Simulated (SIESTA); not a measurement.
# TiSi under changes of volume

One of the cells (14.922 Å³/atom); the others are scaled copies at fixed shape and fractional positions:

```
Ti Si
1.0
     1.82821   -2.13165    0.00000
     1.82821    2.13165    0.00000
     0.00000    0.00000    3.82913
Ti Si
1 1
Direct
  0.50000 0.50000 0.00000
  0.00000 0.00000 0.50000
```

The cell comes from a database or a generator and needn't be the stable form of this composition.

* Program: SIESTA 5.4.2
* Functional: PBE
* Potentials or basis: PseudoDojo 0.4 standard (PBE files)
* Basis: DZP (energy shift 0.002 Ry)
* Grid cutoff: 800 Ry
* Energy shift: 0.002 Ry
* k mesh: 10 × 10 × 7
* Occupations: fermi-dirac, width 0.05 eV
* Spin: no spin polarisation

| volume (Å³/atom) | energy over the lowest point (meV/atom) | pressure (GPa) |
| --- | --- | --- |
| 13.752 | 26.24 | 10.2 |
| 14.045 | 10.96 | 6.6 |
| 14.337 | 1.83 | 3.4 |
| 14.922 | 0.00 | -2.2 |
| 15.215 | 6.36 | -4.6 |
| 15.508 | ? | ? |

Problem. What does the run at 15.508 Å³/atom give?

Solution. Energy over the lowest point 16.82 meV/atom; pressure -6.7 GPa.

Worked out: A Birch-Murnaghan fit of order 3 (a polynomial in V^(-2/3)) to the other rows has its minimum at 14.68 Å³/atom with B0 = V·E''(V) = 139 GPa and B' = 3.5 at fixed shape and positions, which overstates the stiffness. It gives 17.06 meV/atom at 15.508 Å³/atom, against the run's 16.82, and -dE/dV = -7.0 GPa, against -6.7.

Energies are extrapolated to zero smearing.

Caveats: semicore shells carry a single zeta, which can move pressures by several GPa and volumes by a few percent; the basis of atomic orbitals isn't converged, which shifts pressures, moduli and gaps.

Run times: 6 timed runs behind this (PBE single point; inputs of 2 atoms) took 3.5 to 4 min of wall time each (median 3.8 min), on one thread of Arm Neoverse N1. Launch command of the longest: `siesta TiSi.fdf > TiSi.out 2>&1`. The hosts were shared with other jobs, which can slow a run.
